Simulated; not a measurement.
**How far is PAW off for TiAgHg$_{2}$?**

```
Ti Ag Hg
1.0
     4.15000   -0.04150   -0.04150
    -0.04150    4.15000   -0.04150
    -0.04060   -0.04060    4.06000
Ti Ag Hg
1 1 2
Direct
  0.50000 0.50000 0.00000
  0.00000 0.00000 0.00000
  0.00000 0.50000 0.50000
  0.50000 0.00000 0.50000
```

Atoms are numbered in the order listed.

The cell comes from COD entry 1509376, which wasn't checked; take it as a given geometry. The listed cell was then made from it by scaling, straining or moving an atom.

Spin polarisation is left out, and whether a magnetic state lies lower isn't shown here.

No spin–orbit coupling, which matters for the heavy atoms here.

Levels of theory: DFT, PBEsol, PAW with the program's default frozen-core files, scalar-relativistic; DFT, PBEsol, all-electron PAW with datasets made for the crystal, scalar-relativistic; DFT, PBEsol, all-electron LAPW, scalar-relativistic.

For PAW: a Γ-centred 8×8×8 k mesh, Fermi–Dirac smearing of 0.03 eV, cutoff 420 eV, no spin polarisation; the PAW files were made with PBE, and the program remakes their frozen cores for this functional. The crystal-made all-electron datasets (AE datasets) take a cutoff of 280 eV at this cell. LAPW targets a basis error of 1 meV/atom. The runs share mesh, smearing and spin set-up. Plane-wave (PAW) pressures include the program's estimate of the Pulay term.

Stress and pressure are positive in compression.

The change that made this cell: equal xy, yz and zx engineering shear strains of -2 %.

Spin–orbit coupling is left out, which moves gradients at and beside heavy atoms by some per cent and at worst by a factor of two.

In a metal, gradients converge slowly with the k mesh: the values move by tens of per cent from one mesh to another, at times in sign, so only the comparison on one mesh counts.

| quantity | PAW | AE datasets | LAPW |
| --- | --- | --- | --- |
| pressure (GPa) | 7.68 | 7.68 | 7.68 |
| stress xx (GPa) | 8.29 | 8.28 | 8.28 |
| stress zz (GPa) | 6.47 | 6.47 | 6.47 |
| stress yz (GPa) | 1.35 | 1.35 | 1.35 |
| stress xz (GPa) | 1.35 | 1.35 | 1.35 |
| stress xy (GPa) | 1.29 | 1.29 | 1.29 |
| largest principal field gradient Vzz at Ti1 (10²¹ V/m²) | -0.97 | -0.98 | – |
| largest principal field gradient Vzz at Ag2 (10²¹ V/m²) | 1.57 | 1.61 | – |
| largest principal field gradient Vzz at Hg3 (10²¹ V/m²) | 14.64 | 14.64 | – |

PAW's pressure differs from the LAPW value by about 0.01 GPa or less. Datasets made for the crystal and LAPW share parts of one code, so their agreement isn't an independent check.

Run times: 3 timed runs behind this (inputs of 4 atoms) took 17 s to 6.1 min of wall time each, on one thread of AMD EPYC 7R43 (Zen 3). Launch command: `dft run input.yaml --threads 1 --pin off --max-ram 4096MiB --backend cpu --events-out ev --progress --plain --runs-dir out`. The hosts were shared with other jobs. The program was a development build.
